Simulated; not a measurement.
Sensitivity of the gradients in Li₈TiS₆ to the input

Cell: a computed structure from the Materials Project (it need not be an observed phase), atoms as given.

Space group P6_3cm (No. 185); a = 6.8521, c = 13.3345 Å, γ = 120.00°.

```
site  Wyckoff  site symmetry       x       y       z
 Li1       6c            ..m  0.6818  0.6818  0.2660
 Li2       6c            ..m  0.6198  0.6198  0.6305
 Li5       4b            3..  0.6667  0.3333  0.9017
  Ti       2a            3.m  0.0000  0.0000  0.4984
 S19       6c            ..m  0.6854  0.6854  0.4502
 S21       4b            3..  0.6667  0.3333  0.7164
 S22       2a            3.m  0.0000  0.0000  0.6708
```

One atom of each set is listed.

Reference run. The numbers come from a DFT calculation (PBE, plane waves and PAW, scalar-relativistic, 420 eV cutoff, Γ-centred 5×5×2 k-points, Fermi–Dirac smearing 0.02 eV).

(1) The input is changed as follows: `scf.algorithm`: not typed → direct_min; `kpoints.mp_grid.grid`: [5, 5, 2] → [3, 3, 1]; `hamiltonian.dispersion`: not typed → d3bj. What happens to V_zz (10²¹ V/m²) and η?

Answers

(1) 

| site | V_zz reference | η reference | V_zz changed | η changed |
| --- | --- | --- | --- | --- |
| Li1 | -0.076 | 0.34 | -0.076 | 0.33 |
| Li2 | 0.15 | 0.26 | 0.15 | 0.26 |
| Li5 | -0.039 | 0.00 | -0.039 | 0.00 |
| Ti | 2.05 | 0.00 | 2.06 | 0.00 |
| S19 | -1.55 | 0.85 | -1.57 | 0.86 |
| S21 | -0.46 | 0.00 | -0.46 | 0.00 |
| S22 | 0.61 | 0.00 | 0.59 | 0.00 |

No V_zz moves by more than 0.03. In per cent, |V_zz| changes by 0 on Ti, -3 to +1 on S (all sites that start above 0.5). The dispersion term itself leaves the density as it is. SCF iterations: 7 and 5. In the changed run the k-mesh is coarser than the standard one, yet the gradients stay close to the reference.

On the reference run: With these PAW files V_zz is typically within 2 to 3 % of all-electron values, but misses above 10 % occur on Li.

Time and hardware: of two timed runs behind this (inputs of 30 atoms), the shorter took 57 s of wall time and the longer 71 s, on one thread of Arm Neoverse V2. Launch command: `dft run input.yaml --threads 1 --pin off --max-ram 2560MiB --backend cpu --events-out ev --progress --plain --runs-dir out`. The hosts were shared, and the program was a development build.
